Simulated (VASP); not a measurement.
Here is a VASP 6.6.1 calculation.

File POSCAR:

```
MgAl2C2
1.0
    3.3770000000      0.0000000000      0.0000000000
   -1.6885000000      2.9245677886      0.0000000000
    0.0000000000      0.0000000000      5.8170000000
Al Mg C
2 1 2
Direct
    0.6666666667      0.3333333333      0.6227000000
    0.3333333333      0.6666666667      0.3773000000
    0.0000000000      0.0000000000      0.0000000000
    0.6666666667      0.3333333333      0.2654000000
    0.3333333333      0.6666666667      0.7346000000
```

The input INCAR.step1:

```
PREC     = Accurate       # precision mode
ENCUT    = 450            # plane-wave cutoff, eV
EDIFF    = 1E-8           # SCF threshold, eV
ISMEAR   = 0              # smearing method
SIGMA    = 0.01           # smearing width, eV
LREAL    = F              # projectors in reciprocal space
LASPH    = T              # aspherical terms in the spheres
NELM     = 60             # most SCF steps
ALGO     = Normal         # electronic algorithm
LWAVE    = T              # write WAVECAR
LCHARG   = F              # write CHGCAR
GGA      = PE             # functional
```

The input INCAR.step2:

```
PREC     = Accurate       # precision mode
ENCUT    = 450            # plane-wave cutoff, eV
EDIFF    = 1E-8           # SCF threshold, eV
ISMEAR   = 0              # smearing method
SIGMA    = 0.01           # smearing width, eV
LREAL    = F              # projectors in reciprocal space
LASPH    = T              # aspherical terms in the spheres
NELM     = 1              # most SCF steps
ALGO     = Exact          # electronic algorithm
LWAVE    = T              # write WAVECAR
LCHARG   = F              # write CHGCAR
GGA      = PE             # functional
NBANDS   = 119            # bands
LOPTICS  = T              # frequency-dependent dielectric function
ISTART   = 1
```

File INCAR.step3:

```
PREC     = Accurate       # precision mode
ENCUT    = 450            # plane-wave cutoff, eV
EDIFF    = 1E-8           # SCF threshold, eV
ISMEAR   = 0              # smearing method
SIGMA    = 0.01           # smearing width, eV
LREAL    = F              # projectors in reciprocal space
LASPH    = T              # aspherical terms in the spheres
ALGO     = EVGW0          # electronic algorithm
LWAVE    = F              # write WAVECAR
LCHARG   = F              # write CHGCAR
GGA      = PE             # functional
NELMGW   = 1            
NBANDS   = 119            # bands
ENCUTGW  = 90             # cutoff of the response function
NOMEGA   = 50             # frequency points
PRECFOCK = Fast         
ISTART   = 1            
NBANDSGW = 16
```

Contents of KPOINTS:

```
regular mesh
0
Gamma
  6 6 4
```

Potentials or basis: VASP PAW PBE potentials, release 64 (Al_GW, Mg_GW, C_GW).

Command:

```bash
$ cat potpaw_PBE.64/Al_GW/POTCAR potpaw_PBE.64/Mg_GW/POTCAR potpaw_PBE.64/C_GW/POTCAR > POTCAR
$ cp INCAR.step1 INCAR
$ mpirun -np 1 vasp_std > vasp.out
$ cp INCAR.step2 INCAR
$ mpirun -np 1 vasp_std > vasp.out
$ cp INCAR.step3 INCAR
$ mpirun -np 1 vasp_std > vasp.out
```

(1) Estimate the quasiparticle gap.

(2) What does it give for the least direct quasiparticle gap?

(3) Predict the band gap on the k mesh, mean-field level.

## Answers

(1) 2.23 eV.

(2) 3.29 eV.

(3) 1.65 eV, indirect (least direct gap 2.60 eV).

Caveat: bands, screening cutoff and mesh are small and nothing is extrapolated, so the quasiparticle values aren't converged.

Time and hardware: the VASP run behind this (5 atoms in its input) needed 10 min on one MPI rank of Intel Xeon 6975P-C (Granite Rapids). The host was shared with other jobs, which can slow a run.
